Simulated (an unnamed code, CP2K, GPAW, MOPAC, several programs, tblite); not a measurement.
# Many methods on one cell: Ca2NF (I4_1/amd)

An 8-atom cell of Ca2NF (I4_1/amd) from a materials database, relaxed with r2SCAN in the unnamed code, was computed with several methods. It is tetragonal, I4_1/amd (No. 141); a = 4.878 Å, c = 10.275 Å in the conventional setting, 15.28 Å³ an atom. Ca is surrounded by 3 N at 2.36–2.45 Å and 3 F at 2.45–2.78 Å; N is surrounded by 6 Ca at 2.36–2.45 Å; F is surrounded by 6 Ca at 2.45–2.78 Å. Calculated for a static, non-magnetic cell.

```cif
data_structure
_symmetry_space_group_name_H-M 'I4_1/amd:1'
_symmetry_Int_Tables_number 141
_cell_length_a 4.8781
_cell_length_b 4.8781
_cell_length_c 10.2751
_cell_angle_alpha 90.000
_cell_angle_beta 90.000
_cell_angle_gamma 90.000
_cell_volume 244.51
loop_
_atom_site_label
_atom_site_type_symbol
_atom_site_symmetry_multiplicity
_atom_site_Wyckoff_symbol
_atom_site_fract_x
_atom_site_fract_y
_atom_site_fract_z
_atom_site_occupancy
Ca1 Ca 8 e 0.00000 0.00000 0.27065 1
N1 N 4 b 0.50000 0.50000 0.00000 1
F1 F 4 a 0.00000 0.50000 0.25000 1
```

Gaps and times are for a single point on this cell; volume and bulk modulus come from each method's own relaxation or energy curve at fixed shape, which is too stiff where a cell has free coordinates or axes. Times are rough, from shared hosts (Arm Neoverse V2), and each method has its own mesh and cell size. A dagger marks a closed or tiny gap in a crystal that DFT finds insulating: a failure of the method or a wrong SCF state. A double dagger marks a value from a curve with shape and coordinates held. PM6 (MOPAC), PM7 (MOPAC), GFN1-xTB (tblite), GFN2-xTB (tblite) treat a cluster of cells at its zone centre, which samples few k points: where these miss a band edge, the gap comes out too large for that reason alone. Gaps from k meshes are read at a limited set of points (mesh, symmetry points, PBE's band edges), so each method's own least gap may be somewhat smaller. xTB and the PM methods were fitted mostly to molecules, and can miss a solid's gap by electronvolts. Minimal bases can be far off for gaps. GLLB-SC's gap includes the derivative discontinuity. d marks a direct gap, i an indirect one (no mark: not told apart), a dash a value that wasn't computed or didn't pass its checks.

```tsv
method	kind	gap (eV)	own volume (Å³/atom)	bulk modulus (GPa)	atoms computed	processor time
PM6 (MOPAC)	semi-empirical	3.54	–	–	64	–
light PBE (260 eV, its own mesh)	light plane-wave	1.74 i	–	–	8	2.9 s
GFN1-xTB (tblite)	tight binding	0.00†	14.34‡	66‡	64	–
GFN2-xTB (tblite)	tight binding	0.08†	–	–	64	–
PBE	semilocal	1.79 i	15.74	79‡	8	16 s
PM7 (MOPAC)	semi-empirical	2.88	–	–	64	–
PBE/SZV (CP2K)	small basis	overlap 0.17†	–	–	8	–
r2SCAN	semilocal	2.22 i	15.28	88‡	8	39 s
PBE/DZVP (CP2K)	small basis	1.81 i	15.90‡	76‡	8	–
GLLB-SC (GPAW)	model potential	3.94	–	–	8	–
```

Against r2SCAN (2.22 eV) and with closed or daggered gaps left aside, the nearest gap at the points sampled is that of PBE/DZVP (CP2K) (-0.41 eV) and the farthest that of GLLB-SC (GPAW) (+1.71 eV). r2SCAN is only a yardstick of convenience: semilocal gaps usually lie below measured ones, which GLLB-SC and hybrids aim to mend.

Volumes against r2SCAN's: PBE +3.0 %.
